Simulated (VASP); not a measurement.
Write the native input for VASP 6.6.1 that does the following.

```
Task                   : single point
Functional             : PBE
Potentials or basis    : VASP PAW PBE potentials, release 64 (Rh_pv, Al)
Cutoff                 : 900 eV
k mesh                 : 19 × 19 × 19
Occupations            : methfessel-paxton, width 0.1 eV
Spin                   : no spin polarisation
Further INCAR settings : ADDGRID = False; ALGO = Normal; EDIFF = 1e-08
```

The structure of AlRh lies in POSCAR:

```
AlRh
1.0
    2.9773224700      0.0000000000      0.0000000000
    0.0000000000      2.9773224700      0.0000000000
    0.0000000000      0.0000000000      2.9773224700
Rh Al
1 1
Direct
    0.5000000000      0.5000000000      0.5000000000
    0.0000000000      0.0000000000      0.0000000000
```

The cell comes from a database or a generator and needn't be the stable form of this composition.

The input as run:

INCAR

```
PREC     = Accurate       # precision mode
ENCUT    = 900            # plane-wave cutoff, eV
EDIFF    = 1E-8           # SCF threshold, eV
ISMEAR   = 1              # smearing method
SIGMA    = 0.1            # smearing width, eV
LREAL    = False          # projectors in reciprocal space
LASPH    = True           # aspherical terms in the spheres
NELM     = 100            # most SCF steps
ALGO     = Normal         # electronic algorithm
ISIF     = 2              # what is computed and relaxed
LWAVE    = False          # write WAVECAR
LCHARG   = False          # write CHGCAR
GGA      = PE             # functional
ADDGRID  = False
```

KPOINTS

```
regular mesh
0
Gamma
  19 19 19
```

Potentials or basis: VASP PAW PBE potentials, release 64 (Rh_pv, Al).

Launch:

```bash
$ cat potpaw_PBE.64/Rh_pv/POTCAR potpaw_PBE.64/Al/POTCAR > POTCAR
$ mpirun -np 1 vasp_std > vasp.out
```

It gave:

```json
{
 "Pressure": "5.0 GPa",
 "Band gap on the k mesh": "none (metal or under the smearing width)"
}
```

It took 54 s on 1 thread of Intel(R) Xeon(R) 6975P-C (Granite Rapids) (shared host), peak memory 0.32 GiB.
